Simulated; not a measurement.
# MgCl2: which shells make which states

```xyz
3
Lattice="1.7980 1.0381 5.8630 -1.7980 1.0381 5.8630 0.0000 -2.0762 5.8630" Properties=species:S:1:pos:R:3 pbc="T T T"
Mg    0.0000    0.0000    0.0000
Cl    0.0000    0.0000    4.3973
Cl    0.0000    0.0000   13.1918
```

Atom numbers follow the list: Mg1, Cl2, Cl3.

The cell is COD entry 9009129, as deposited and not checked against the literature; nothing was relaxed. Its inner coordinates are ideal values, not refined ones.

Computed with an electronic-structure code, DFT, PBE, all-electron LAPW, scalar-relativistic.

Settings: a Γ-centred 9×9×9 k mesh, Fermi–Dirac smearing of 0.02 eV, basis error target 1 meV/atom, no spin polarisation.

Weights are projections on a minimal set of Löwdin-orthogonalised atomic shells, summed over atoms of an element; the rest lies outside that basis, and weights on diffuse cation s shells are inflated where empty shells are missing from it. Energies are in eV from the valence-band top.

Points: L (0.500, 0.000, 0.000), H2 (0.812, 0.188, 0.500).

```json
{"state": "L, -12.93 eV", "character": "Cl 3s 99 %"}
{"state": "L, -12.87 eV", "character": "?"}
{"state": "L, -3.09 eV", "character": "?"}
{"state": "L, -2.68 eV", "character": "Cl 3p 97 %"}
{"state": "L, -1.45 eV", "character": "Cl 3p 97 %"}
{"state": "L, -1.19 eV", "character": "Cl 3p 99 %"}
{"state": "L, -0.99 eV", "character": "Cl 3p 98 %"}
{"state": "L, -0.70 eV", "character": "Cl 3p 99 %"}
{"state": "H2, -12.85 eV", "character": "Cl 3s 99 %"}
{"state": "H2, -12.83 eV", "character": "Cl 3s 99 %"}
{"state": "H2, -2.89 eV", "character": "?"}
{"state": "H2, -2.57 eV", "character": "Cl 3p 97 %"}
{"state": "H2, -2.11 eV", "character": "?"}
{"state": "H2, -1.74 eV", "character": "Cl 3p 98 %"}
{"state": "H2, -0.78 eV", "character": "Cl 3p 99 %"}
{"state": "H2, -0.75 eV", "character": "Cl 3p 99 %"}
```

Problem. What belongs in the row "H2, -2.89 eV", column "character"?

Solution. Cl 3p 81 %, Mg 3s 18 %.

Problem. What belongs in the row "H2, -2.11 eV", column "character"?

Solution. Cl 3p 94 %.

Problem. What belongs in the row "L, -12.87 eV", column "character"?

Solution. Cl 3s 97 %.

Problem. What belongs in the row "L, -3.09 eV", column "character"?

Solution. Cl 3p 80 %, Mg 3s 18 %.

Timing: the run behind this (3 atoms in its input) needed 24 s of wall time on one thread (processor not recorded). The program was a development build.
